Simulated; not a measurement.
# Ideal shear of a crystal plane in SiO₂

The calculation used DFT PBE+D3(BJ), scalar-relativistic, plane waves, PAW. Cutoff 420 eV, Γ-centred 5×5×2 k-points, Gaussian smearing of 0.05 eV. No spin polarisation. Energies are free energies at this smearing, counted from the undisturbed cell; pressure is positive in compression.

The starting cell (relaxed at this level):

```yaml
crystal:
  lattice:
    - [-4.91528, 0.00000, 0.00000]
    - [-2.45764, -4.25676, 0.00000]
    - [0.00000, 0.00000, 10.84417]
  atoms:
    - { symbol: Si, position: [0.53388, 0.00000, 0.97173] }
    - { symbol: Si, position: [0.53388, 0.00000, 0.47173] }
    - { symbol: Si, position: [0.46612, 0.53388, 0.80507] }
    - { symbol: Si, position: [0.46612, 0.53388, 0.30507] }
    - { symbol: Si, position: [0.00000, 0.46612, 0.13840] }
    - { symbol: Si, position: [0.00000, 0.46612, 0.63840] }
    - { symbol: O, position: [0.13616, 0.58985, 0.74851] }
    - { symbol: O, position: [0.13616, 0.58985, 0.24851] }
    - { symbol: O, position: [0.27398, 0.13616, 0.08185] }
    - { symbol: O, position: [0.27398, 0.13616, 0.58185] }
    - { symbol: O, position: [0.58985, 0.27398, 0.91518] }
    - { symbol: O, position: [0.58985, 0.27398, 0.41518] }
    - { symbol: O, position: [0.86384, 0.72602, 0.02829] }
    - { symbol: O, position: [0.86384, 0.72602, 0.52829] }
    - { symbol: O, position: [0.72602, 0.41015, 0.69495] }
    - { symbol: O, position: [0.72602, 0.41015, 0.19495] }
    - { symbol: O, position: [0.41015, 0.86384, 0.86162] }
    - { symbol: O, position: [0.41015, 0.86384, 0.36162] }
```

The cut lies on the cell's a–b face, a (0 0 1) plane (indices in the standard cell, whose axes needn't be the Cartesian ones shown) of area 20.92 Å², between layers 0.61 Å apart. Vector c is tilted by f times 1·a + 0·b (length 4.915 Å) with the atoms' Cartesian places fixed: one unrelaxed fault a cell. The traction is dγ/du, the slope of γ against the slip u in Å.

```
     f  γ (mJ/m²) traction (GPa)
0.0000          0             0.0
0.1000       1827            65.5
0.2000       4822            40.8
0.3000       5745             7.2
0.4000       6217            11.3
0.5000       6492            -2.3
0.6000       6063           -11.8
0.7000       5668            -4.6
0.8000       4843           -40.0
0.9000       1839           -66.1
```

Question: Read off the first barrier and the stress needed to climb it, and compare with Frenkel's sinusoid.

Answer: The first sampled maximum lies at f = 0.500, a slip of 2.46 Å, with γ ≈ 6492 mJ/m², which stands in for the unstable fault energy γ_us, and the steepest sampled slope before it is 65.5 GPa. A sinusoid γ = γ_us sin²(πu/λ) with its maximum there has λ = 4.92 Å and a largest slope πγ_us/λ = 41.5 GPa (1 mJ/m² per Å = 0.01 GPa). The stand-in is too high: the stress and forces give a traction of 9.1 GPa across the line at this point, so it is no saddle, and slip that bends off the line crosses lower.

Question: Is there a metastable fault on this line?

Answer: Apart from points where γ returns to about zero, no local minimum shows among the samples, so at this sampling the line offers no fault for a dislocation to split on; a fault can still lie off the line.

The cut is rigid; relaxing the faces lowers these energies and usually the stresses.

Cost: 10 runs of about 4.9 core-minutes in all, on Intel Xeon Processor @ 2.70GHz (shared hosts).